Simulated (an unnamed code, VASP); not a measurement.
This is a calculation of GaSe for VASP 6.6.1.

INCAR

```
ALGO = Normal
EDIFF = 1E-7
ENCUT = 520
GGA = PE
ISIF = 2
ISMEAR = -1
LASPH = True
LCHARG = False
LREAL = False
LWAVE = False
NBANDS = 27
NELM = 100
PREC = Accurate
SIGMA = 0.05
```

File KPOINTS:

```
k-points
0
Gamma
  8 8 8
```

File POSCAR:

```
GaSe
1.0
    1.8870902652      1.0895120726      8.7046986292
   -1.8870902652      1.0895120726      8.7046986292
    0.0000000000     -2.1790241452      8.7046986292
Se Ga
2 2
Direct
    0.5759746700      0.5759746700      0.5759746700
    0.7576723700      0.7576723700      0.7576723700
    0.9535395200      0.9535395200      0.9535395200
    0.0468134400      0.0468134400      0.0468134400
```

Potentials or basis: VASP PAW PBE potentials, release 64 (Se, Ga_d).

Run with:

```sh
$ cat potpaw_PBE.64/Se/POTCAR potpaw_PBE.64/Ga_d/POTCAR > POTCAR
$ mpirun -np 1 vasp_std > vasp.out
```

Task: Set up the same calculation for the unnamed code. Potentials there: unnamed-code PAW.

Result: As run (the cutoff follows the program's own potentials):

Contents of input.yaml:

```yaml
crystal:
  lattice:
    - [1.8870902652, 1.0895120726, 8.7046986292]
    - [-1.8870902652, 1.0895120726, 8.7046986292]
    - [0.0, -2.1790241452, 8.7046986292]
  atoms:
    - { symbol: Se, position: [0.57597467, 0.57597467, 0.57597467] }
    - { symbol: Se, position: [0.75767237, 0.75767237, 0.75767237] }
    - { symbol: Ga, position: [0.95353952, 0.95353952, 0.95353952] }
    - { symbol: Ga, position: [0.04681344, 0.04681344, 0.04681344] }
hamiltonian:
  xc: pbe
  pseudopotentials: { kind: paw }
kpoints:
  mp_grid: { grid: [8, 8, 8] }
scf:
  occupations: { method: fermi_dirac, width: 0.05 }
output:
  forces: true
  stress: true
  eigenvalues: true
```

Potentials or basis: unnamed-code PAW.

The run is started by

```sh
$ dft run input.yaml --threads 2 --pin off --max-ram 5120MiB --backend cpu --events-out ev --progress --plain --runs-dir out
```

Both were run:

|  | VASP | unnamed code | unnamed code less VASP |
| --- | --- | --- | --- |
| gap on the k mesh at the Fermi level (eV) | 1.33 | 1.34 | +0.014 |
| least direct gap on the mesh (eV) | 1.33 | 1.34 | +0.014 |
| pressure (GPa) | 2.0 | 1.9 | -0.13 |
| rms of the force components (eV/Å) | 0.129 | 0.116 | -0.0129 |

Atom by atom the forces differ by 0.014 eV/Å (rms over components). The two sets of potentials don't hold the same shells in valence.

A k mesh can miss the band edges. A hybrid or GW would open this gap; PBE tends to underestimate it.

Cost of the runs:

- unnamed code: 11 s of wall time on 2 threads of an Intel Xeon at 2.7 GHz, started by `dft run input.yaml --threads 2 --pin off --max-ram 5120MiB --backend cpu --events-out ev --progress --plain --runs-dir out`.

Each run was timed once on a host shared with other jobs, which can slow it. A run may also have computed things that aren't shown. The unnamed code was a development build.
